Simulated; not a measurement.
The system is EuF2.

```xyz
3
Lattice="0.0000 2.8980 2.8980 2.8980 0.0000 2.8980 2.8980 2.8980 0.0000" Properties=species:S:1:pos:R:3 pbc="T T T"
Eu    0.0000    0.0000    0.0000
F     4.3470    4.3470    4.3470
F     1.4490    1.4490    1.4490
```

Base run:

```yaml
Program: an electronic-structure code
Functional: PBEsol
Potentials_or_basis: built-in PAW
Cutoff: 420 eV
Density_cutoff: 1680 eV
k_mesh: 8 × 8 × 8
Occupations: fermi-dirac, width 0.05 eV
Spin: collinear spin, ferromagnetic start
Starting_moments: "[7.0, 0.0, 0.0] μB"
Hubbard_terms: Eu f U = 6 eV
```

Its results: band gap on the k mesh 2.30 eV, indirect (least direct gap 2.44 eV); pressure 0.0 GPa; net moment 7.00 μB per cell; site moments Eu +6.76; F -0.01 μB.

**Question.** After a change of settings the same cell gave: band gap on the k mesh 3.22 eV, indirect (least direct gap 3.37 eV); pressure 0.2 GPa; net moment 7.00 μB per cell; site moments Eu +6.77; F -0.01 μB. Which change was it?
A. hubbard terms from Eu f U = 6 eV to Eu f U = 8 eV
B. hubbard terms from Eu f U = 6 eV to Eu f U = 5 eV
C. hubbard terms from Eu f U = 6 eV to none; hubbard projectors from ortho-atomic (the default) to none

**Answer.** A.

Caveats: the magnetic or orbital state may not be the lowest; spin-orbit coupling is left out, which moves the levels of the heavy elements; a cell with one magnetic atom can't hold antiferromagnetic order, which such compounds often take; the PAW data sets come from PBE, with cores solved anew for the run's functional, which leaves a small shift of forces and pressure.

Not every run made on this cell is shown here.

Wall time of the runs with 3 atoms in the input: PBEsol+U band structure (7 runs), 5.5 to 11 s each on 2 threads of Intel Xeon Platinum 8488C (Sapphire Rapids); PBEsol band structure, 9.1 s on 2 threads of Arm Neoverse V1. Launch command: `dft run input.yaml --threads 2 --pin off --max-ram 5632MiB --backend cpu --events-out ev --progress --plain --runs-dir out`. Each time covers all that its run computed. The hosts were shared, so the times are rough. The program was a development build.
